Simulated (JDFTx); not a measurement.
**TiGa: equation of state with PBE**

The system is TiGa.

```
Ga Ti
1.0
     2.79596    0.00000    0.00000
     0.00000    2.79596    0.00000
     0.00000    0.00000    3.95289
Ga Ti
1 1
Direct
  0.00000 0.00000 0.00000
  0.50000 0.50000 0.50000
```

The cell comes from a database or a generator and needn't be the stable form of this composition.

```json
{"Program": "JDFTx 1.7.0 (patched build)", "Task": "equation of state", "Functional": "PBE", "Potentials or basis": "PseudoDojo-SR-PBE-0.5-standard", "Cutoff": "1143 eV", "Density cutoff": "9143 eV", "k mesh": "9 × 9 × 7", "Occupations": "fermi-dirac, width 0.05 eV", "Spin": "no spin polarisation"}
```

```json
{
  "Equilibrium volume": "15.77 Å³/atom",
  "Bulk modulus at fixed shape and positions": "117 GPa",
  "Pressure derivative of the bulk modulus": "4.3"
}
```

Energy against volume, from the lowest point:
```tsv
volume (Å³/atom)	energy (meV/atom)
14.524	41.64
14.833	22.68
15.142	9.81
15.451	2.43
15.760	0.00
16.069	2.03
16.378	8.06
```

Caveat: the cell was scaled at fixed shape and fractional positions, which overstates the stiffness of a crystal with free parameters, most of all of layers and chains.
